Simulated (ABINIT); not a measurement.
Crystal: YbS.

```xyz
2
Lattice="0.0000 2.8385 2.8385 2.8385 0.0000 2.8385 2.8385 2.8385 0.0000" Properties=species:S:1:pos:R:3 pbc="T T T"
Yb    2.8385    2.8385    2.8385
S     0.0000    0.0000    0.0000
```

| Property | Result |
| --- | --- |
| Program | ABINIT 10.8.3 (patched build) |
| Task | relaxation of cell and atoms |
| Functional | LDA |
| Potentials or basis | JTH PAW LDA v2.0 |
| Cutoff | 544 eV |
| k mesh | 6 × 6 × 6 |
| Occupations | fermi-dirac, width 0.05 eV |
| Spin | collinear spin, ferromagnetic start |
| Starting moments | [1.0, 0.0] μB |

At the start: pressure -8.1 GPa; volume 22.87 Å³/atom.

How do energy, volume and symmetry change on relaxing?

Over 6 steps the energy falls by 80.0 meV/atom and the volume is 20.07 Å³/atom (-12.2 %); space group Fm-3m (No. 225, to 0.05 Å); moment 0.00 μB per cell.

The path:
```
step  energy change (eV)  largest force (eV/Å)  pressure (GPa)  volume (Å³)
   1              0.0000                0.0000           -8.12        45.74
   2             -0.0530                0.0000           -6.94        44.61
   3             -0.1544                0.0000            2.03        39.23
   4             -0.1599                0.0000           -0.31        40.29
   5             -0.1601                0.0000           -0.01        40.15
   6             -0.1601                0.0000            0.00        40.14
```

Final structure:
```
CELL_PARAMETERS angstrom
0.00000 2.71766 2.71766
2.71766 0.00000 2.71766
2.71766 2.71766 0.00000
ATOMIC_POSITIONS crystal
Yb 0.50000 0.50000 0.50000
S 0.00000 0.00000 0.00000
```

Caveat: small starting moments can end in a higher magnetic state in this program; the volume moved by -12 % from the deposited cell, more than functionals usually miss; without U or exact exchange the f levels are misplaced, which can shift volumes.

The LDA cell relaxation behind this (2 atoms in its input) took 14 min of wall time on one thread of Intel Xeon Platinum 8259CL (Skylake/Cascade Lake). Launch command: `abinit run.abi > log 2>&1`. The host was shared, so the time is rough.
